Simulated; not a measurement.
AlAs: the gap under strain, fitted and tested

Plane-wave DFT, PBE, scalar-relativistic PAW potentials, cutoff 420 eV, no spin-orbit coupling; no spin polarisation. AlAs in space group P6_3mc, the wurtzite form, not the usual zinc blende. Strain along c alone; the other axes held, atoms relaxed (conventional cell); Kohn–Sham gaps sought over the whole zone.

| strain (%) | space group | gap (eV) |
| --- | --- | --- |
| -3.0 | P6_3mc | ? |
| -2.0 | P6_3mc | 1.569 |
| -1.0 | P6_3mc | 1.650 |
| +0.0 | P6_3mc | 1.695 |
| +1.0 | P6_3mc | 1.636 |
| +2.0 | P6_3mc | 1.542 |
| +3.0 | P6_3mc | 1.416 |

Question: Fit the given gaps and predict the missing one.

Answer: Next to zero the slopes are +45 meV per % on the compressed side and -59 on the stretched side. The slope drops near zero while the symmetry stays the same, the mark of two bands or valleys crossing at an edge, so only the side of the missing row is fitted, by a line: E_g = 1.701 +0.0630 ε eV (ε in %; scatter 8 meV). At -3.0 % this gives 1.512 eV; the run gave 1.436 eV, 76 meV away. The fit is rough: the gap bends more over this range than the fit allows.

Cost: about 2.3 core-minutes for the runs cited, on Arm Neoverse V2 (shared hosts).